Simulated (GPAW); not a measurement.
# MgPd (Pm-3m) in GPAW: convergence with bands over the usual count

Aim: find how far bands over the usual count must go before the results for MgPd settle, at PBEsol. This setting moves, with any that are tied to it; all else stays.

All numbers are computed with GPAW 26.7.0; they aren't measurements. Logs are shortened: lines on timing, memory, paths and dates and some standing lists are left out, and cuts for length are marked. The log counts tension as positive stress, the text compression.

## Step 1: The structure

Symmetry: Pm-3m, No. 221, cubic system. The conventional cell has a = 3.160 Å, b = 3.160 Å, c = 3.160 Å, α = 90.00°, β = 90.00°, γ = 90.00°. Pd (site symmetry m-3m) is surrounded by 8 Mg at 2.74 Å. Mg (site symmetry m-3m) is surrounded by 8 Pd at 2.74 Å.

## Step 2: With bands over the usual count 0.72

The input, run.py:

```python
from ase import Atoms
from ase.dft.bandgap import bandgap
from ase.io import write
from ase.units import GPa
from gpaw import GPAW, PW, setup_paths

setup_paths.insert(0, '.')

atoms = Atoms(['Pd', 'Mg'],
              cell=[[3.16, 0.0, 0.0],
                    [0.0, 3.16, 0.0],
                    [0.0, 0.0, 3.16]],
              scaled_positions=[[0.5, 0.5, 0.5],
                                [0.0, 0.0, 0.0]],
              pbc=True)

calc = GPAW(mode=PW(800),
            xc='PBEsol',
            kpts={'size': (8, 8, 8), 'gamma': True},
            occupations={'name': 'fermi-dirac', 'width': 0.05},
            nbands=18,
            convergence={'density': 1e-05, 'energy': 1e-05},
            maxiter=100,
            txt='gpaw.txt')
atoms.calc = calc
energy = atoms.get_potential_energy()
forces = atoms.get_forces()
stress = atoms.get_stress()
calc.write('gs.gpw')
write('result.traj', atoms)
print(f'Energy: {energy:.6f} eV')
print('Forces (eV/A):')
print(forces.round(4))
print('Stress (GPa):', (stress / GPa).round(3))
print('Fermi level:', round(calc.get_fermi_level(), 4), 'eV')
print(f'Gap: {bandgap(calc)[0]:.4f} eV, direct: {bandgap(calc, direct=True)[0]:.4f} eV')
```

Potentials or basis: PAW data sets generated in the run's folder for this functional, pw.

On the command line:

```bash
> gpaw-setup -f PBEsol Mg Pd
> OMP_NUM_THREADS=1 python run.py
```

gpaw.txt:

```text
__  _  _
 | _ |_)|_||  |
 |__||  | ||/\| - 26.7.0

Input parameters:
  mode=PW(ecut=800.0),
  convergence={'density': 1e-05, 'energy': 1e-05},
  kpts=MonkhorstPack(size=(8, 8, 8), gamma=True),
  maxiter=100,
  nbands=18,
  occupations=Occupations(name='fermi-dirac', width=0.05),
  xc=XC(name='PBEsol')

Diagonalizing LCAO Hamiltonian
Converting LCAO to pw mode
   .-------.
  /|       |
 * |       |
 | |  Pd   |
 | .-------.
 |/       /
 Mg------*

Atoms  # Å, Bohr magnetons
|   | symbol |        x |        y |        z |    initial magnetic moments |
|---|--------|----------|----------|----------|-----------------------------|
| 0 |     Pd | 1.580000 | 1.580000 | 1.580000 | ( 0.0000,  0.0000,  0.0000) |
| 1 |     Mg | 0.000000 | 0.000000 | 0.000000 | ( 0.0000,  0.0000,  0.0000) |

Unit cell  # Å
| periodic |        x |        y |        z |  lengths |    angles |
|----------|----------|----------|----------|----------|-----------|
|      yes | 3.160000 | 0.000000 | 0.000000 | 3.160000 | 90.000000 |
|      yes | 0.000000 | 3.160000 | 0.000000 | 3.160000 | 90.000000 |
|      yes | 0.000000 | 0.000000 | 3.160000 | 3.160000 | 90.000000 |

Number of symmetries: 48
Symmetry operations  # r_c * U_cc + t_c -> r_c
|    | kind |            matrix            |
|----|------|------------------------------|
|  0 |  E   |  1, 0, 0,  0, 1, 0,  0, 0, 1 |
|  1 |  σ   |  1, 0, 0,  0, 1, 0,  0, 0,-1 |
|  2 |  σ   |  1, 0, 0,  0, 0, 1,  0, 1, 0 |
|  3 |  C4  |  1, 0, 0,  0, 0, 1,  0,-1, 0 |
|  4 |  C4  |  1, 0, 0,  0, 0,-1,  0, 1, 0 |
|  5 |  σ   |  1, 0, 0,  0, 0,-1,  0,-1, 0 |
|  6 |  σ   |  1, 0, 0,  0,-1, 0,  0, 0, 1 |
|  7 |  C2  |  1, 0, 0,  0,-1, 0,  0, 0,-1 |
|  8 |  σ   |  0, 1, 0,  1, 0, 0,  0, 0, 1 |
|  9 |  C2  |  0, 1, 0,  1, 0, 0,  0, 0,-1 |
| 10 |  C3  |  0, 1, 0,  0, 0, 1,  1, 0, 0 |
| 11 |  S6  |  0, 1, 0,  0, 0, 1, -1, 0, 0 |
| 12 |  S6  |  0, 1, 0,  0, 0,-1,  1, 0, 0 |
| 13 |  C3  |  0, 1, 0,  0, 0,-1, -1, 0, 0 |
| 14 |  C4  |  0, 1, 0, -1, 0, 0,  0, 0, 1 |
| 15 |  S4  |  0, 1, 0, -1, 0, 0,  0, 0,-1 |
| 16 |  C3  |  0, 0, 1,  1, 0, 0,  0, 1, 0 |
| 17 |  S6  |  0, 0, 1,  1, 0, 0,  0,-1, 0 |
| 18 |  σ   |  0, 0, 1,  0, 1, 0,  1, 0, 0 |
| 19 |  C4  |  0, 0, 1,  0, 1, 0, -1, 0, 0 |
| 20 |  C2  |  0, 0, 1,  0,-1, 0,  1, 0, 0 |
| 21 |  S4  |  0, 0, 1,  0,-1, 0, -1, 0, 0 |
| 22 |  S6  |  0, 0, 1, -1, 0, 0,  0, 1, 0 |
| 23 |  C3  |  0, 0, 1, -1, 0, 0,  0,-1, 0 |
| 24 |  S6  |  0, 0,-1,  1, 0, 0,  0, 1, 0 |
| 25 |  C3  |  0, 0,-1,  1, 0, 0,  0,-1, 0 |
| 26 |  C4  |  0, 0,-1,  0, 1, 0,  1, 0, 0 |
| 27 |  σ   |  0, 0,-1,  0, 1, 0, -1, 0, 0 |
| 28 |  S4  |  0, 0,-1,  0,-1, 0,  1, 0, 0 |
| 29 |  C2  |  0, 0,-1,  0,-1, 0, -1, 0, 0 |
| 30 |  C3  |  0, 0,-1, -1, 0, 0,  0, 1, 0 |
| 31 |  S6  |  0, 0,-1, -1, 0, 0,  0,-1, 0 |
| 32 |  C4  |  0,-1, 0,  1, 0, 0,  0, 0, 1 |
| 33 |  S4  |  0,-1, 0,  1, 0, 0,  0, 0,-1 |
| 34 |  S6  |  0,-1, 0,  0, 0, 1,  1, 0, 0 |
| 35 |  C3  |  0,-1, 0,  0, 0, 1, -1, 0, 0 |
| 36 |  C3  |  0,-1, 0,  0, 0,-1,  1, 0, 0 |
| 37 |  S6  |  0,-1, 0,  0, 0,-1, -1, 0, 0 |
| 38 |  σ   |  0,-1, 0, -1, 0, 0,  0, 0, 1 |
| 39 |  C2  |  0,-1, 0, -1, 0, 0,  0, 0,-1 |
| 40 |  σ   | -1, 0, 0,  0, 1, 0,  0, 0, 1 |
| 41 |  C2  | -1, 0, 0,  0, 1, 0,  0, 0,-1 |
| 42 |  C2  | -1, 0, 0,  0, 0, 1,  0, 1, 0 |
| 43 |  S4  | -1, 0, 0,  0, 0, 1,  0,-1, 0 |
| 44 |  S4  | -1, 0, 0,  0, 0,-1,  0, 1, 0 |
| 45 |  C2  | -1, 0, 0,  0, 0,-1,  0,-1, 0 |
| 46 |  C2  | -1, 0, 0,  0,-1, 0,  0, 0, 1 |
| 47 |  i   | -1, 0, 0,  0,-1, 0,  0, 0,-1 |

BZ-sampling:
  Number of BZ points: 512
  Number of IBZ points: 35

  Monkhorst-Pack size: [8, 8, 8]
  Monkhorst-Pack shift: [0.0625, 0.0625, 0.0625]

K-points  # in reciprocal-cell coordinates
|     |                                coordinates |     weight |
|-----|--------------------------------------------|------------|
|   0 | (  0.00000000,   0.00000000,   0.00000000) | 0.00195312 |
|   1 | (  0.12500000,   0.00000000,   0.00000000) | 0.01171875 |
|   2 | (  0.12500000,   0.12500000,   0.00000000) | 0.02343750 |
|   3 | (  0.12500000,   0.12500000,   0.12500000) | 0.01562500 |
|   4 | (  0.25000000,   0.00000000,   0.00000000) | 0.01171875 |
|   5 | (  0.25000000,   0.12500000,   0.00000000) | 0.04687500 |
|   6 | (  0.25000000,   0.12500000,   0.12500000) | 0.04687500 |
|   7 | (  0.25000000,   0.25000000,   0.00000000) | 0.02343750 |
|   8 | (  0.25000000,   0.25000000,   0.12500000) | 0.04687500 |
|   9 | (  0.25000000,   0.25000000,   0.25000000) | 0.01562500 |
| ... |                                            |            |
|  34 | (  0.50000000,   0.50000000,   0.50000000) | 0.00195312 |

Plane wave coefficients: 1647
Cutoff: 800.0 eV

Spin-components: 1 (collinear spins)
Bands:           18
Projectors:      11
Spin-degeneracy: 2
Datatype:        complex128

Parallelization:
  kpt:    1
  domain: 1
  band:   1

Density:
  Valence electrons: 26.0
  Components: 1
  Grid points: [21 21 21]
  Charge: 0.0  # |e|

Potential:
  Grid points: [21 21 21]

species:
  Pd:
    name:    Palladium
    Z:       46.0
    valence: 16
    core:    30
    charge:  0.0  # [|e|]
    compensation charges:
      type: gauss
      rc: 0.38  # [Å]
      lmax: 2
    cutoffs:
      filter: 2.38  # [Å]
      core: 2.28  # [Å]
    projectors
    | kind |    occ | energy [eV] | rcut [Å] |
    |------|--------|-------------|----------|
    |   5s |  0.000 |      -3.290 |    1.228 |
    |   4p |  6.000 |     -51.151 |    1.360 |
    |   5p |  0.000 |      -0.235 |    1.360 |
    |   4d | 10.000 |      -4.049 |    1.228 |
    |    s |        |      23.922 |    1.228 |
    |    d |        |      23.162 |    1.228 |

    Using partial waves for Pd as LCAO basis

  Mg:
    name:    Magnesium
    Z:       12.0
    valence: 10
    core:    2
    charge:  0.0  # [|e|]
    compensation charges:
      type: gauss
      rc: 0.33  # [Å]
      lmax: 2
    cutoffs:
      filter: 1.86  # [Å]
      core: 0.54  # [Å]
    projectors
    | kind |    occ | energy [eV] | rcut [Å] |
    |------|--------|-------------|----------|
    |   2s |  2.000 |     -79.588 |    1.090 |
    |   3s |  2.000 |      -4.679 |    1.090 |
    |   2p |  6.000 |     -46.550 |    1.085 |
    |   3p |  0.000 |      -1.306 |    1.085 |
    |    d |        |       0.000 |    1.037 |

    Using partial waves for Mg as LCAO basis

Reference energy: -142598.285517  # eV

eigensolver:
  PPCG
  Converge bands: occupied
  niter=2

density mixing:
  MSR1-Mixer
  Pratt-step length: 0.05
  Maximum mixing coefficient: 0.75
  Old densities: 10
  SVD Regularization: 0.005
  Good broyden scale: 1.0
  Trust region scale: 1.0
  Backstep threshold: 4.0
  History deletion threshold: 6.0
  Fourier metric: weight=20.0, sigma=0.015

occupation numbers:
  Fermi-Dirac:
    width: 0.0500  # eV

poisson solver:
  ecut: 6400.0  # eV

xc functional:
  name: PBEsol with 2 nearest neighbor stencil

convergence criteria:
[... 6 lines left out ...]
|iter     | |      energy | eigst |  dens |
|---------|-|-------------|-------|-------|
|iter:   1| |  -10.189298 | +0.61 |       |
|iter:   2| |   -9.251246 | -1.30 | -0.94 |
|iter:   3| |   -7.849018 | -0.63 | -1.04 |
|iter:   4| |   -7.832511 | -2.68 | -1.86 |
|iter:   5| |   -7.820529 | -2.83 | -1.98 |
|iter:   6| |   -7.820477 | -4.80 | -3.30 |
|iter:   7| |   -7.820481c| -5.61 | -3.66 |
|iter:   8| |   -7.820479c| -6.91 | -4.14 |
|iter:   9| |   -7.820478c| -7.76c| -4.83 |
|iter:  10| |   -7.820478c| -8.04c| -5.45c|

Converged in 10 steps
Energy contributions relative to reference atoms: (reference = -142598.285517)

Energy contributions:
  Kinetic:          -5.031623
  Coulomb:           1.977340
  Zero:             -0.196644
  External:          0.000000
  Xc:               -4.564584
  Entropy:          -0.009934
  Spinorbit:         0.000000
  ----------------------------
  Free energy:      -7.825446
  Extrapolated:     -7.820478

dipole moment: (-4.547138, -4.547138, -4.547138)  # |e|*Ang

Fermi level: 7.129
Eigenvalues  # (at kpt = [0.000, 0.000, 0.000])
| band index |      eig [eV] | occ [0-2] |
|------------|---------------|-----------|
|          0 |       -67.574 |     2.000 |
|        ... |               |           |
|          5 |       -34.541 |     2.000 |
|          6 |       -34.541 |     2.000 |
|          7 |        -0.439 |     2.000 |
|          8 |         3.167 |     2.000 |
|          9 |         3.167 |     2.000 |
|         10 |         5.174 |     2.000 |
|         11 |         5.174 |     2.000 |
|         12 |         5.174 |     2.000 |
|         13 |        14.240 |     0.000 |
|         14 |        14.240 |     0.000 |
|         15 |        14.240 |     0.000 |
|         16 |        17.007 |     0.000 |
|         17 |        17.007 |     0.000 |

No gap
No difference between direct/indirect transitions

Forces  # eV/Ang
|       x |       y |       z |
|---------|---------|---------|
| 0.00000 | 0.00000 | 0.00000 |  # Pd   0
| 0.00000 | 0.00000 | 0.00000 |  # Mg   1

Stress tensor  # eV/Ang^3
|        x |        y |        z |
|----------|----------|----------|
| 0.007198 | 0.000000 | 0.000000 |
| 0.000000 | 0.007198 | 0.000000 |
| 0.000000 | 0.000000 | 0.007198 |

# Writing to gs.gpw (mode='')
```

Run time: 21 s. Hardware: 1 thread of Intel Xeon Platinum 8488C (Sapphire Rapids), shared host; peak memory 0.17 GiB.

What came out:

```
Free energy            : -7.8254 eV
Pressure               : -1.2 GPa
Band gap on the k mesh : none (metal or under the smearing width)
```

## Step 3: With bands over the usual count 0.8

Changes to run.py since step 2:

```diff
@@ -20,3 +20,3 @@
             occupations={'name': 'fermi-dirac', 'width': 0.05},
-            nbands=18,
+            nbands=19,
             convergence={'density': 1e-05, 'energy': 1e-05},
```

Potentials or basis: PAW data sets generated in the run's folder for this functional, pw.

On the command line:

```bash
> gpaw-setup -f PBEsol Mg Pd
> OMP_NUM_THREADS=1 python run.py
```

It took 24 s on 1 thread of Intel Xeon Platinum 8488C (Sapphire Rapids), shared host; peak memory 0.17 GiB.

The run converged. Its results:

| Item | Value |
| --- | --- |
| Free energy | -7.8254 eV |
| Pressure | -1.2 GPa |
| Band gap on the k mesh | none (metal or under the smearing width) |

## Step 4: With bands over the usual count 0.9

Changes to run.py since step 3:

```diff
@@ -20,3 +20,3 @@
             occupations={'name': 'fermi-dirac', 'width': 0.05},
-            nbands=19,
+            nbands=22,
             convergence={'density': 1e-05, 'energy': 1e-05},
```

On the command line:

```bash
> gpaw-setup -f PBEsol Mg Pd
> OMP_NUM_THREADS=1 python run.py
```

Wall time 28 s (1 thread of Intel Xeon Platinum 8488C (Sapphire Rapids), shared host); peak memory 0.17 GiB.

Results (log left out):

```yaml
Free_energy: -7.8254 eV
Pressure: -1.2 GPa
Band_gap_on_the_k_mesh: none (metal or under the smearing width)
```

## Step 5: With bands over the usual count 1

Changes to run.py since step 4:

```diff
@@ -20,3 +20,3 @@
             occupations={'name': 'fermi-dirac', 'width': 0.05},
-            nbands=22,
+            nbands=24,
             convergence={'density': 1e-05, 'energy': 1e-05},
```

On the command line:

```bash
> gpaw-setup -f PBEsol Mg Pd
> OMP_NUM_THREADS=1 python run.py
```

Wall time 26 s (1 thread of Intel Xeon Platinum 8488C (Sapphire Rapids), shared host); peak memory 0.17 GiB.

The run converged. Its results:

* Free energy: -7.8254 eV
* Pressure: -1.2 GPa
* Band gap on the k mesh: none (metal or under the smearing width)

## Step 6: With bands over the usual count 1.3

Changes to run.py since step 5:

```diff
@@ -20,3 +20,3 @@
             occupations={'name': 'fermi-dirac', 'width': 0.05},
-            nbands=24,
+            nbands=31,
             convergence={'density': 1e-05, 'energy': 1e-05},
```

Potentials or basis: PAW data sets generated in the run's folder for this functional, pw.

On the command line:

```bash
> gpaw-setup -f PBEsol Mg Pd
> OMP_NUM_THREADS=1 python run.py
```

It took 32 s on 1 thread of Intel Xeon Platinum 8488C (Sapphire Rapids), shared host; peak memory 0.18 GiB.

Results (log left out):

```
Free energy            : -7.8254 eV
Pressure               : -1.2 GPa
Band gap on the k mesh : none (metal or under the smearing width)
```

## Step 7: With bands over the usual count 1.7

Changes to run.py since step 6:

```diff
@@ -20,3 +20,3 @@
             occupations={'name': 'fermi-dirac', 'width': 0.05},
-            nbands=31,
+            nbands=41,
             convergence={'density': 1e-05, 'energy': 1e-05},
```

On the command line:

```bash
> gpaw-setup -f PBEsol Mg Pd
> OMP_NUM_THREADS=1 python run.py
```

It took 41 s on 1 thread of Intel Xeon Platinum 8488C (Sapphire Rapids), shared host; peak memory 0.19 GiB.

It converged, with:

```
Free energy            : -7.8254 eV
Pressure               : -1.2 GPa
Band gap on the k mesh : none (metal or under the smearing width)
```

## Step 8: With bands over the usual count 2.5

Changes to run.py since step 7:

```diff
@@ -20,3 +20,3 @@
             occupations={'name': 'fermi-dirac', 'width': 0.05},
-            nbands=41,
+            nbands=60,
             convergence={'density': 1e-05, 'energy': 1e-05},
```

On the command line:

```bash
> gpaw-setup -f PBEsol Mg Pd
> OMP_NUM_THREADS=1 python run.py
```

It took 46 s on 1 thread of Intel Xeon Platinum 8488C (Sapphire Rapids), shared host; peak memory 0.2 GiB.

Results (log left out):

```
Free energy            : -7.8254 eV
Pressure               : -1.2 GPa
Band gap on the k mesh : none (metal or under the smearing width)
```

## Step 9: Summary

```
bands over the usual count  energy less the tightest run, at zero smearing (meV/atom)  SCF cycles  CPU time (s)  peak memory (GiB)
                      0.72                                                       0.00          10            21               0.17
                       0.8                                                       0.00          10            24               0.17
                       0.9                                                       0.00          10            28               0.17
                         1                                                       0.00          10            26               0.17
                       1.3                                                       0.00          10            32               0.18
                       1.7                                                       0.00          10            41               0.19
                       2.5                                                       0.00          10            46                0.2
```

Against the tightest run, the energy stays within 1 meV/atom from 0.72 on. The tightest run that finished is the yardstick and may itself not be fully converged.
